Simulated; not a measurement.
Bands of Sc

```
CELL_PARAMETERS angstrom
3.30880 0.00000 0.00000
-1.65440 2.86550 0.00000
0.00000 0.00000 5.26800
ATOMIC_POSITIONS crystal
Sc 0.33333 0.66667 0.25000
Sc 0.66667 0.33333 0.75000
```

Atom numbers follow the list: Sc1, Sc2.

The cell is COD entry 9011704, as deposited and not checked against the literature; nothing was relaxed.

Method: DFT, r2SCAN, all-electron LAPW, scalar-relativistic.

Numerical set-up: a Γ-centred 13×13×7 k mesh, Fermi–Dirac smearing of 0.03 eV, basis error target 0.5 meV/atom, no spin polarisation.

Points in fractions of the reciprocal vectors of this cell: Γ (0, 0, 0), M (0.5, 0, 0), K (0.333, 0.333, 0), A (0, 0, 0.5), L (0.5, 0, 0.5), H (0.333, 0.333, 0.5). The path joins them by straight lines in the order Γ–M–K–Γ–A–L–H–A–L; legs that retrace an earlier one aren't tabulated. Energies are in eV from the Fermi level.

**Question.** Is there a gap?

**Answer.** none: bands cross the Fermi level, a metal.

**Question.** List the levels between -20 and 0 eV at the symmetry points.

**Answer.** 
Γ: -5.47, -1.71
M: -1.68, -1.11, -0.69, -0.37
K: -0.72 (×2), -0.68, -0.41
A: -3.91 (×2)
L: -1.51 (×2)
H: -0.43 (×2), -0.04 (×2)

Timing: the run behind this (2 atoms in its input) needed 16 s of wall time on one thread (processor not recorded). The program was a development build.
